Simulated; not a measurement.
**Nb$_{2}$O$_{5}$: the gap under pressure**

Nb$_{2}$O$_{5}$, C2/m, a = 12.868 Å, b = 3.820 Å, c = 3.958 Å, β = 90.7°. The structure is a Materials Project entry; whether it is the stable form wasn't checked. The program: PBEsol, PAW, 420 eV, Γ-centred 8×8×8 mesh on 7 atoms, Gaussian smearing 0.02 eV; no spin polarisation. Cell and atoms are relaxed at each pressure, and no other structure is tried, so the rows at high pressure may lie past a change of phase. The gap is sought over the whole zone. The pressures are the targets, met within 0.04 GPa.

| P (GPa) | gap y (eV) |
| --- | --- |
| -2.0 | ? |
| 0.0 | 2.175 |
| 2.0 | 2.147 |
| 5.0 | 2.120 |
| 10.0 | 2.110 |
| 20.0 | 2.179 |

Task: Fit y = E0 + αP + βP² to the other rows and predict the missing gap.

Result: Least squares on the rows shown. y = 2.1728 − 0.013429 P + 0.00068827 P². So α = -13.4 meV/GPa at zero pressure. With a term in P³ added, the coefficient of P becomes -0.01624, 21 % more, which shows how far this figure hangs on the form. At P = -2.0 the fit asked for gives 2.202 eV. The run gave 2.213 eV, so the fit is 0.011 eV too low, 11 % of the span of the series, against an rms of 0.002 eV on the fitted rows. The row lies outside the fitted range. With a term in P³ added, a fit to the same known rows predicts 2.212 eV, so most of the miss is curvature that the known rows already hold.

Semilocal functionals give gaps under the measured ones; changes of the gap mostly carry over better.

Cost: 11 of the runs behind this (inputs of 7 atoms) took 13 s to 2.4 min of wall time each (median 42 s), on 2 threads of Intel Xeon 6975P-C (Granite Rapids) or Intel Xeon at 2.7 GHz. Of these: PBEsol cell relaxation, 2.4 min. Launch command: `dft run input.yaml --threads 2 --pin off --max-ram 5120MiB --backend cpu --events-out ev --progress --plain --runs-dir out`. The hosts were shared with other jobs. The program was a development build.
